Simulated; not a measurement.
## Cs: the effect of target pressure

The system is Cs.

```
Cs
1.0
    -3.12847    3.12847    3.12847
     3.12847   -3.12847    3.12847
     3.12847    3.12847   -3.12847
Cs
1
Cartesian
  0.0000 0.0000 0.0000
```

Alike in all runs:

| Quantity | Value |
| --- | --- |
| Program | unnamed code |
| Task | relaxation of cell and atoms |
| Functional | PBEsol |
| Potentials or basis | built-in PAW |
| Cutoff | 420 eV (not typed: the program's choice for these potentials) |
| k mesh | 6 × 6 × 6 |
| Occupations | fermi-dirac, width 0.05 eV |
| Spin | no spin polarisation |

Each run relaxes the cell or the atoms first.

Question: One run gave: relaxed volume 33.95 Å³/atom. Which target pressure did it use?
A. 30 GPa
B. 2 GPa
C. 0 GPa
D. 10 GPa
E. 5 GPa

Answer: D.

```csv
target pressure,relaxed volume (Å³/atom)
0 GPa,109.25
2 GPa,67.63
5 GPa,39.91
10 GPa,33.95
20 GPa,27.40
30 GPa,24.83
```

Caveats: the plane-wave basis is chosen anew once the cell has moved, so the energies of steps on either side of that aren't comparable; the PAW data sets come from PBE, with cores solved anew for the run's functional, which leaves a small shift of forces and pressure; the volume moved by over 15 % (some runs).

Timing: 6 timed runs behind this (PBEsol cell relaxation) took 4.3 to 15 s of wall time each (median 10 s), on 2 threads of Arm Neoverse V1. Launch command: `dft run input.yaml --threads 2 --pin off --max-ram 5632MiB --backend cpu --events-out ev --progress --plain --runs-dir out`. The hosts were shared with other jobs. The program was a development build.
